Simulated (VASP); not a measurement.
A run of VASP 6.6.1 is set up as follows.

File POSCAR:

```
HfS
1.0
    3.3813160000     -0.0234570000     -0.0297780000
   -1.7109720000      2.9687030000      0.0233070000
   -0.0301650000      0.0098480000      3.4042410000
Hf S
1 1
Direct
    0.0000000000      0.0000000000      0.0000000000
    0.6666666667      0.3333333333      0.5000000000
```

File INCAR.step1:

```
SYSTEM = HfS
ALGO = Normal
EDIFF = 1E-5
ENCUT = 520
GGA = PE
ISIF = 2
ISMEAR = 0
LASPH = .True.
LCHARG = .False.
LREAL = .False.
LWAVE = .True.
NBANDS = 15
NELM = 100
PREC = Accurate
SIGMA = 0.1
```

Contents of INCAR.step2:

```
SYSTEM = HfS
AEXX = 0.25
ALGO = Normal
EDIFF = 1E-6
ENCUT = 520
GGA = PS
HFRCUT = -1
ISIF = 2
ISMEAR = 0
ISTART = 1
LASPH = .True.
LCHARG = .False.
LHFCALC = .True.
LREAL = .False.
LWAVE = .False.
NBANDS = 15
NELM = 100
PREC = Accurate
PRECFOCK = Fast
SIGMA = 0.1
```

KPOINTS

```
k-points
0
Gamma
  5 5 4
  0 0 0
```

Potentials or basis: VASP PAW PBE potentials, release 64 (Hf_pv, S).

The run is started by

```sh
$ cat potpaw_PBE.64/Hf_pv/POTCAR potpaw_PBE.64/S/POTCAR > POTCAR
$ cp INCAR.step1 INCAR
$ mpirun -np 1 vasp_std > vasp.out
$ cp INCAR.step2 INCAR
$ mpirun -np 1 vasp_std > vasp.out
```

Q: Estimate the largest force.

A: 0.061 eV/Å.

Q: What does it give for the pressure?

A: -5.8 GPa.

Q: Estimate the band gap on the k mesh.

A: 0.86 eV, direct.

Stress tensor (GPa, compression positive):
```
-5.60  0.89  2.73
 0.89 -6.99 -0.78
 2.73 -0.78 -4.84
```

Caveat: the k mesh is coarse (spacing up to 0.46 Å⁻¹), so the values aren't converged, least of all with exact exchange; the PAW data sets were made with another functional, which shifts forces and pressure a little; spin-orbit coupling is left out, which moves the levels of the heavy elements; an odd mesh through Γ misses points on the zone boundary, where band edges often lie.

Timing: the PBEsol0 single point behind this (2 atoms in its input) needed 8.9 min of wall time on one MPI rank of AMD EPYC 9R45 (Zen 5). The host was shared with other jobs, which can slow a run.
